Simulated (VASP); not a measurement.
Set up this calculation in VASP 6.6.1, as the native input.

* Task: relaxation of cell and atoms
* Functional: PBE
* Potentials or basis: VASP PAW PBE potentials, release 64 (Hf, Si)
* Cutoff: 580 eV
* k mesh: 8 × 8 × 7
* Occupations: fermi-dirac, width 0.05 eV
* Spin: no spin polarisation
* Further INCAR settings: ALGO = Fast; EDIFF = 1e-07; IBRION = 2; EDIFFG = -0.02; NSW = 60; ISIF = 3

The structure of HfSi2 lies in POSCAR:

```
HfSi2
1.0
    1.8360000000     -7.2850000000      0.0000000000
    1.8360000000      7.2850000000      0.0000000000
    0.0000000000      0.0000000000      3.6410000000
Hf Si
2 4
Direct
    0.1060000000      0.8940000000      0.2500000000
    0.8940000000      0.1060000000      0.7500000000
    0.7500000000      0.2500000000      0.2500000000
    0.2500000000      0.7500000000      0.7500000000
    0.4410000000      0.5590000000      0.2500000000
    0.5590000000      0.4410000000      0.7500000000
```

One way to write it, as run:

INCAR

```
PREC = Accurate ; ENCUT = 580
EDIFF = 1E-7 ; ISMEAR = -1
SIGMA = 0.05 ; LREAL = F
LASPH = T ; NELM = 60
ALGO = Fast ; ISIF = 3
LWAVE = F ; LCHARG = F
GGA = PE ; IBRION = 2
NSW = 60 ; EDIFFG = -0.02
```

KPOINTS

```
regular mesh
0
Gamma
  8 8 7
```

Potentials or basis: VASP PAW PBE potentials, release 64 (Hf, Si).

The run is started by

```sh
$ cat potpaw_PBE.64/Hf/POTCAR potpaw_PBE.64/Si/POTCAR > POTCAR
$ mpirun -np 1 vasp_std > vasp.out
```

It gave:

```yaml
Relaxed_volume: 16.39 Å³/atom
Relaxed_cell: a = 7.521 Å, b = 7.521 Å, c = 3.663 Å, α = 90.00°, β = 90.00°, γ = 151.66°
Space_group_after_relaxing_to_0.05_Å: Cmcm (No. 63)
Energy_gained_by_relaxing: 9.6 meV/atom
Ionic_steps: 9
Pressure_after_relaxing: -0.1 GPa
Largest_force_after_relaxing: 0.010 eV/Å
Band_gap_on_the_k_mesh: none (metal or under the smearing width)
```

Wall time 21 min on 1 thread of Intel(R) Xeon(R) Platinum 8259CL CPU @ 2.50GHz (Skylake/Cascade Lake), on a shared host, peak memory 0.44 GiB.
